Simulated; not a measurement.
# TiAl2 (Cmmm)

Computed with DFT PBE, scalar-relativistic, plane waves, PAW.

Plane waves to 420 eV, a k mesh through Γ of 10×10×10 on the computed 6-atom cell and Gaussian smearing (0.10 eV); no spin polarisation.

The structure is relaxed at this level of theory with its symmetry kept. Whether it is the stable form of this composition wasn't checked.

```yaml
crystal:
  lattice:
    - [1.96664, -6.07474, 0.00000]
    - [1.96664, 6.07474, 0.00000]
    - [0.00000, 0.00000, 4.00775]
  atoms:
    - { symbol: Ti, position: [0.65602, 0.34398, 0.00000] }
    - { symbol: Ti, position: [0.34398, 0.65602, 0.00000] }
    - { symbol: Al, position: [0.00000, 0.00000, 0.00000] }
    - { symbol: Al, position: [0.82709, 0.17291, 0.50000] }
    - { symbol: Al, position: [0.17291, 0.82709, 0.50000] }
    - { symbol: Al, position: [0.50000, 0.50000, 0.50000] }
```

| Quantity | Value |
| --- | --- |
| Space group | Cmmm (No. 65) |
| Volume per atom | 15.96 Å³ |
| Formation energy from the elements' standard states (uncorrected) | -0.427 eV/atom |
| Kohn–Sham band gap | none (metal) |
| Density of states at the Fermi level | 2.50 states/eV per cell |
| Löwdin character within 0.5 eV of the Fermi level | Ti 3d 71 %, Al 3p 20 % |
| Bader charges (e) | Ti (2 in the cell) 0.77, Al (1 in the cell) -0.34, Al (2 in the cell) -0.40, Al (1 in the cell) -0.40 |

Time and hardware: 3 timed runs behind this needed 1.9 s to 3.2 min of wall time each, on 1 to 4 threads of Intel Xeon Platinum 8259CL (Skylake/Cascade Lake), where recorded. Among them: PBE single point, 3.2 min on one thread. Some hosts were shared with other jobs. The program was a development build.
